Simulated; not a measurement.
Start of a relaxation, 1 SiH4 a cell, tilted, over a top Se site (PtSe2, P-3m1 (No. 164), (0 0 1) face):

```xyz
17
Lattice="7.5434 0.0000 0.0000 -3.7717 6.5328 0.0000 0.0000 0.0000 22.9030" Properties=species:S:1:pos:R:3 pbc="T T T"
Se    1.8859    1.0888    8.0000
Se    0.0000    4.3552    8.0000
Se    5.6576    1.0888    8.0000
Se    3.7717    4.3552    8.0000
Pt    0.0000    0.0000    9.2876
Pt   -1.8859    3.2664    9.2876
Pt    3.7717    0.0000    9.2876
Pt    1.8859    3.2664    9.2876
Se    0.0000    2.1776   10.5752
Se   -1.8859    5.4440   10.5752
Se    3.7717    2.1776   10.5752
Se    1.8859    5.4440   10.5752
H     1.8859    5.4440   12.9952
Si    1.9664    5.9441   14.3858
H     1.7653    4.8285   15.3374
H     3.2944    6.5500   14.6297
H     0.9220    6.9669   14.6171
```

All numbers below come from an electronic-structure code, DFT PBE+D3(BJ), scalar-relativistic, plane waves, PAW. Plane waves to 420 eV, a k mesh through Γ of 3×3×1 on the computed 17-atom cell and Gaussian smearing (0.10 eV); no spin polarisation. The cell repeats along c with a dipole correction in the vacuum.

Atoms 1, 2, 3, 4 (counted from 1) are held. The cell is fixed. Force threshold 0.04 eV/Å.

```csv
step,E − E_final (eV),largest force (eV/Å)
1,0.194,0.438
2,0.158,0.587
3,0.114,0.098
4,0.106,0.112
5,0.102,0.017
6,0.101,0.200
7,0.096,0.079
8,0.090,0.013
9,0.084,0.044
10,0.078,0.281
11,0.065,0.285
12,0.046,0.136
13,0.029,0.110
14,0.015,0.180
15,0.008,0.237
16,0.003,0.136
17,0.001,0.008
18,0.001,0.008
19,0.000,0.015
```

Q: What is the final structure?

A:
```xyz
17
Lattice="7.5434 0.0000 0.0000 -3.7717 6.5328 0.0000 0.0000 0.0000 22.9030" Properties=species:S:1:pos:R:3 pbc="T T T"
Se    1.8859    1.0888    8.0000
Se    0.0000    4.3552    8.0000
Se    5.6576    1.0888    8.0000
Se    3.7717    4.3552    8.0000
Pt    0.0008    0.0003    9.2880
Pt   -1.8859    3.2663    9.2902
Pt    3.7707    0.0004    9.2878
Pt    1.8858    3.2641    9.2862
Se    0.0005    2.1773   10.5785
Se   -1.8859    5.4444   10.5788
Se    3.7709    2.1776   10.5783
Se    1.8854    5.4405   10.5591
H     1.7170    4.4853   13.7465
Si    1.9635    5.9316   14.0134
H     2.0002    6.1608   15.4890
H     3.2705    6.3377   13.4186
H     0.8668    6.7477   13.4148
```

The end is the local minimum or symmetric point that this start leads to.

Spin–orbit coupling is left out, which can shift energies with elements as heavy as these.

Cost: 1 run of about 21 core-minutes, on Intel Xeon Platinum 8259CL (Skylake/Cascade Lake) (shared hosts).